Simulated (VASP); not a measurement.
Runs of VASP 6.6.1 on V. The structure is cubic, space group Im-3m (No. 229). The conventional cell has a = 3.029 Å, b = 3.029 Å, c = 3.029 Å, α = 90.00°, β = 90.00°, γ = 90.00°. V (site symmetry m-3m) is surrounded by 8 V at 2.62 Å. 

```tsv
task	level	potentials or basis	spin	U	cell	cutoff (eV)	smearing	LDAUTYPE	hund's J	other keys	gap on the mesh (eV)	pressure (GPa)	moment (μB)
single point	PBE	VASP PAW PBE potentials, release 64 (V_sv)	collinear, ferromagnetic start	-	cell strained at random at fixed volume	520	fermi-dirac 0.05 eV	-	-	-	none	-5.1	0.00
single point	PBE	VASP PAW PBE potentials, release 64 (V_sv)	collinear, ferromagnetic start	-	as given	520	fermi-dirac 0.05 eV	-	-	-	none	-5.2	0.00
single point	PBE	VASP PAW PBE potentials, release 64 (V_sv)	collinear, ferromagnetic start	-	as given	520	gaussian 0.02 eV	-	-	-	none	-5.2	0.12
electric field gradients	LDA+U	VASP PAW LDA potentials, release 64 (V_sv)	collinear, random start	V d U = 3 eV, J = 0.5 eV	volume scaled by 1.08	520	tetrahedron	2	0.5	NBANDS = 10	none	(a)	0.70
density of states	r2SCAN+U	VASP PAW PBE potentials, release 64 (V_sv)	collinear, random start	V d U = 4.5 eV	as given	450	tetrahedron	-	-	NELMIN = 8; LREAL = Auto; ENCUT = 450	none	34.4	1.75
electric field gradients	PBEsol+U	VASP PAW PBE potentials, release 64 (V)	collinear, ferromagnetic start	V d U = 6 eV, J = 1.0 eV	as given	500	tetrahedron	2	1	-	none	29.6	2.05
```

Alike in all rows: k mesh 12 × 12 × 12.

Q: Estimate the missing entries.

A: (a) -19.7.

Caveats: the U is typed as a test and isn't derived for this compound (some runs); tetrahedron occupations give inexact forces and stress in metals (some runs); the pressure on the cell as given is tens of GPa (some runs); the PAW data sets were made with another functional, which shifts forces and pressure a little (some runs).

A gap of «none» marks a metal or a gap under the smearing width.

The runs don't all hold the same shells in valence.

Run times: 6 timed runs behind this took 29 s to 7 min of wall time each (median 40 s), on one MPI rank of AMD EPYC 7R13 (Zen 3) or Intel Xeon Platinum 8259CL (Skylake/Cascade Lake). Launch command: `mpirun -np 1 vasp_std > vasp.out`. The hosts were shared with other jobs.
